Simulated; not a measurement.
A plane-wave DFT run (scalar-relativistic PAW potentials unless the input names others): input and command.

```yaml
crystal:
  lattice:
    - [2.9016586661, 0.0, 0.0]
    - [-1.4508293331, 2.512910118, 0.0]
    - [0.0, 0.0, 5.8915240713]
  atoms:
    - { symbol: Ta, position: [0.0, 0.0, 0.0] }
    - { symbol: Ta, position: [0.0, 0.0, 0.5] }
    - { symbol: "N", position: [0.3333333333, 0.6666666667, 0.25] }
    - { symbol: "N", position: [0.6666666667, 0.3333333333, 0.75] }
basis:
  ecutwfc: 500
kpoints:
  mp_grid: { grid: [1, 1, 1] }
hamiltonian:
  xc: r2scan
scf:
  occupations: { method: gaussian, width: 0.15 }
  max_iter: 80
output:
  forces: true
  eigenvalues: true
  stress: true
```

```bash
dft run input.yaml --threads 1 --pin off --max-ram 2560MiB --backend cpu --events-out ev --progress --plain --runs-dir out
```

Abridged log:
```
Pseudopotentials: kind: paw
Pseudopotential: Ta, paw, valence charge 13, recommended cutoff 500 eV (meta_gga)
Pseudopotential: N, paw, valence charge 5, recommended cutoff 500 eV (meta_gga)
Functional definition: r2SCAN
Crystal: 4 atoms, lattice volume = 42.959 Å³
Basis set: ecut = 500 eV, 1077 PW (Γ), exchange–correlation on 96×96×180 points (64 copies of the dense FFT grid, shifted against one another)
Bands: 22, of which v1, the nominal top of the filled ones, is band 18 counted from 1 (17 counted from 0)
Symmetry: 24 space group operations
Space group: P63/mmc (ITA 194), of the structure as read, at distance tolerance 3.5e-5 Å
k-points: 1
Initial density: superposition of atomic densities (neutral atoms: chi_scale 0, normalization atom), corrected by the library's trained network
Initial wavefunctions: pseudopotential atomic-orbital guess
Functional: x = r2scan, c = r2scan; τ floored in thin density (d = 2e-4 eV/Å³)
SCF iter   1: F=—  HF=-20649.242759 eV  |F-HF|=—  |Δ(HF+E_count)|=         —  Δρ=1.06e-1  dr2=3.97e0  dr2_τ=1.09e0  ethr=1.77e-3  ⟨swp⟩=5.0  Hψ=95  notcnv=0
SCF iter   2: F=—  HF=-20649.191773 eV  |F-HF|=—  |Δ(HF+E_count)|=   5.10e-2  Δρ=5.73e-2  dr2=1.16e0  dr2_τ=7.21e-2  ethr=1.77e-3  ⟨swp⟩=2.0  Hψ=44  notcnv=0
SCF iter   3: F=—  HF=-20649.263563 eV  |F-HF|=—  |Δ(HF+E_count)|=   7.18e-2  Δρ=1.93e-2  dr2=1.74e-1  dr2_τ=1.60e-2  ethr=1.77e-3  ⟨swp⟩=2.0  Hψ=35  notcnv=0
SCF iter   4: F=—  HF=-20649.264343 eV  |F-HF|=—  |Δ(HF+E_count)|=   7.79e-4  Δρ=3.62e-3  dr2=4.68e-3  dr2_τ=2.33e-4  ethr=4.84e-4  ⟨swp⟩=3.0  Hψ=50  notcnv=0
SCF iter   5: F=—  HF=-20649.266013 eV  |F-HF|=—  |Δ(HF+E_count)|=   1.67e-3  Δρ=7.45e-4  dr2=1.80e-4  dr2_τ=3.37e-5  ethr=1.30e-5  ⟨swp⟩=3.0  Hψ=44  notcnv=0
SCF iter   6: F=—  HF=-20649.266141 eV  |F-HF|=—  |Δ(HF+E_count)|=   1.28e-4  Δρ=1.28e-4  dr2=4.39e-6  dr2_τ=7.68e-7  ethr=5.00e-7  ⟨swp⟩=2.0  Hψ=33  notcnv=0
SCF iter   7: F=—  HF=-20649.266141 eV  |F-HF|=—  |Δ(HF+E_count)|=   3.97e-7  Δρ=2.10e-5  dr2=1.29e-7  dr2_τ=7.43e-9  ethr=1.22e-8  ⟨swp⟩=2.0  Hψ=33  notcnv=0
SCF iter   8: F=-20649.266141 eV  HF=-20649.266141 eV  |F-HF|=3.87e-9  |Δ(HF+E_count)|=   1.19e-7  Δρ=3.92e-6  dr2=3.28e-9  dr2_τ=3.80e-10  ethr=2.78e-10  ⟨swp⟩=5.0  Hψ=99  notcnv=0
SCF 1 converged in 8 iterations: F = -20649.266141 eV  dr2 = 3.28e-9
SCF converged after 8 iterations
Free energy (F): -20649.266141 eV
Harris-Foulkes:  -20649.266141 eV  (|F-HF|=3.87e-9)
Internal energy: -20649.096884 eV  (E = F + TS)
E sigma→0 (E₀):  -20649.181512 eV
Entropy (-TS):   -0.169257 eV (-42.314 meV/atom)
Fermi energy:    20.497301 eV
--- Forces (eV/Å), atoms counted from 1 ---
  atom   1  Ta     0.00000000     0.00000000     0.00000000
  atom   2  Ta     0.00000000     0.00000000     0.00000000
  atom   3  N      0.00000000     0.00000000     0.00000000
  atom   4  N      0.00000000     0.00000000     0.00000000
--- Stress (GPa, compression-positive) ---
      125.763229       0.000000       0.000000
        0.000000     125.763229       0.000000
        0.000000       0.000000     -57.075421
  P = ⅓ Tr σ = 64.8170 GPa (648.170 kbar)
```

Q: Find the fault.

A: The fault is one k-point for a small cell (kpoints.mp_grid.grid: [18, 18, 8] → [1, 1, 1], the first being the value of the sound run). Setting it back cures it. The run converged all the same, with an energy at zero smearing 3.3 eV/atom above the reference's, pressure 64.82 GPa, largest force 0.000 eV/Å, no gap on the mesh, so convergence alone doesn't show that an input is right. A reference run from the same start on usual settings converged with pressure 0.03 GPa, largest force 0.000 eV/Å, no gap on the mesh.

It took 2 s on 1 thread of Intel(R) Xeon(R) Platinum 8259CL CPU @ 2.50GHz (Skylake/Cascade Lake), on a shared host, peak memory 0.42 GiB.